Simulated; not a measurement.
From input file to script: Li₅Ga₄, space group P-3m1.

```yaml
crystal:
  lattice:
    a: 4.31405
    b: 4.31405
    c: 8.21942
    alpha: 90.0
    beta: 90.0
    gamma: 120.0
  space_group: 164
  atoms:
    - { symbol: Li, position: [0.3333333333333333, 0.6666666666666666, 0.11853] }
    - { symbol: Li, position: [0.3333333333333333, 0.6666666666666666, 0.44687] }
    - { symbol: Li, position: [0.0, 0.0, 0.0] }
    - { symbol: Ga, position: [0.3333333333333333, 0.6666666666666666, 0.77808] }
    - { symbol: Ga, position: [0.0, 0.0, 0.3334] }
basis:
  ecutwfc: 450.0
kpoints:
  mp_grid:
    kspacing: 0.29
hamiltonian:
  xc: pbe
  pseudopotentials:
    kind: paw
scf:
  occupations:
    method: fermi_dirac
    width: 0.05
output:
  write_density: true
  write_potential: true
  volumetric_format: npy
  elf: true
```

`scf.py`:
```python
from pathlib import Path
import warnings

import dft as az
import numpy as np

FUNCTIONAL = 'pbe'
K_SPACING = 0.29
CUTOFF = 450
OCCUPATIONS = 'Fermi-Dirac'
SMEARING_WIDTH = 0.05

warnings.simplefilter('ignore', az.DeckWarning)

xtal = (
    az.Lattice.from_parameters(4.31405, 4.31405, 8.21942, alpha=90, beta=90, gamma=120)
    .space_group(164)
    .atom('Li', [1 / 3, 2 / 3, 0.11853])
    .atom('Li', [1 / 3, 2 / 3, 0.44687])
    .atom('Li', [0.0, 0.0, 0.0])
    .atom('Ga', [1 / 3, 2 / 3, 0.77808])
    .atom('Ga', [0.0, 0.0, 0.3334])
)

job = (
    xtal.calculation()
    .functional(FUNCTIONAL)
    .kpoints(spacing=K_SPACING)
    .pseudopotentials('paw')
    .basis(CUTOFF)
    .occupations(OCCUPATIONS, width=SMEARING_WIDTH)
    .density()
    .potential()
    .electron_localization_function()
    .output_files(volumetric_format='npy')
)
outcome = job.run(threads=1)
r = outcome.report

print(f'free energy      {r["free_energy_ev"]:.5f} eV')
print(f'per atom         {r["free_energy_ev"] / len(outcome.lattice.sites):.5f} eV')
print(f'SCF iterations   {r["n_iterations"]}  (converged: {r["converged"]})')

terms = r['components']
print({name: round(terms[name], 3) for name in ('e_kinetic', 'e_hartree', 'e_xc', 'e_local', 'e_nonlocal')})

folder = Path(outcome.write_results('fields'))
print('densities in e/A^3, potentials in eV, ELF without unit')
for name in sorted(p.name for p in folder.glob('*.npy')):
    field = np.load(folder / name)
    print(f'{name:16s} {str(field.shape):16s} min {field.min():10.4f}  mean {field.mean():10.4f}  max {field.max():10.4f}')
```

```console
$ python scf.py
free energy      -16158.50717 eV
per atom         -1795.38969 eV
SCF iterations   8  (converged: True)
{'e_kinetic': 575.942, 'e_hartree': 4079.027, 'e_xc': -333.186, 'e_local': -8904.399, 'e_nonlocal': 1524.82}
densities in e/A^3, potentials in eV, ELF without unit
elf.npy          (30, 30, 60)     min     0.0168  mean     0.3293  max     0.9999
rho.npy          (30, 30, 60)     min     0.0561  mean     0.5057  max    52.4191
v_es.npy         (30, 30, 60)     min   -35.9376  mean     3.3836  max     9.2828
v_tot.npy        (30, 30, 60)     min   -54.4883  mean    -5.8581  max     1.9469
```

Total energies depend on the potentials; only differences at equal settings carry meaning. The energy terms are those on the plane-wave grid, with the one-centre PAW part apart; the terms shown are only some of the summands, so they needn't add up to F. For a metal this k-point mesh is coarse: on a finer one energies can move by several to tens of meV an atom and pressures by half a GPa or more, differences at one mesh by less. The fields are valence quantities on the plane-wave grid; their values near the nuclei depend on the potentials. This cell is a computed structure, which may not be the phase found in nature. It ran for 6.5 s on 1 thread of Intel(R) Xeon(R) Platinum 8488C (Sapphire Rapids) (shared host), peak memory 0.5 GiB.

(Lines on the test bed's own set-up are left out of the output.)
